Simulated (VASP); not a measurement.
Sr3SnO:

```
Sn Sr O
1.0
     5.12000    0.00000    0.00000
     0.00000    5.12000    0.00000
     0.00000    0.00000    5.12000
Sn Sr O
1 3 1
Direct
  0.00000 0.00000 0.00000
  0.50000 0.50000 0.00000
  0.50000 0.00000 0.50000
  0.00000 0.50000 0.50000
  0.50000 0.50000 0.50000
```

| Property | Result |
| --- | --- |
| Program | VASP 6.6.1 |
| Task | relaxation of cell and atoms |
| Functional | optPBE-vdW |
| Potentials or basis | VASP PAW PBE potentials, release 64 (Sn_d, Sr_sv, O) |
| Cutoff | 600 eV |
| k mesh | 5 × 5 × 5 |
| Occupations | fermi-dirac, width 0.05 eV |
| Spin | no spin polarisation |

At the start: pressure 1.4 GPa; volume 26.84 Å³/atom.

Question: How do energy, volume and symmetry change on relaxing?

Answer: Over 3 steps the energy falls by 3.9 meV/atom and the volume is 27.68 Å³/atom (+3.1 %); space group Pm-3m (No. 221, to 0.05 Å).

Step by step:
| step | energy change (eV) | largest force (eV/Å) | pressure (GPa) | volume (Å³) |
| --- | --- | --- | --- | --- |
| 1 | 0.0000 | 0.0000 | 1.40 | 134.22 |
| 2 | -0.0191 | 0.0000 | -0.17 | 138.82 |
| 3 | -0.0193 | 0.0000 | -0.02 | 138.39 |

Final structure:
```cif
data_structure
_symmetry_space_group_name_H-M 'P 1'
_symmetry_Int_Tables_number 1
_cell_length_a 5.1726
_cell_length_b 5.1726
_cell_length_c 5.1726
_cell_angle_alpha 90.000
_cell_angle_beta 90.000
_cell_angle_gamma 90.000
_cell_volume 138.39
loop_
_atom_site_label
_atom_site_type_symbol
_atom_site_fract_x
_atom_site_fract_y
_atom_site_fract_z
_atom_site_occupancy
Sn1 Sn 0.00000 0.00000 0.00000 1
Sr1 Sr 0.50000 0.50000 0.00000 1
Sr2 Sr 0.50000 0.00000 0.50000 1
Sr3 Sr 0.00000 0.50000 0.50000 1
O1 O 0.50000 0.50000 0.50000 1
```

Caveat: the PAW data sets were made with another functional, which shifts forces and pressure a little.

Timing: the optPBE-vdW cell relaxation behind this (5 atoms in its input) took 25 min (wall time) on one MPI rank of Intel Xeon Platinum 8488C (Sapphire Rapids). The command was `mpirun -np 1 vasp_std > vasp.out`. The host was shared, so the time is rough.
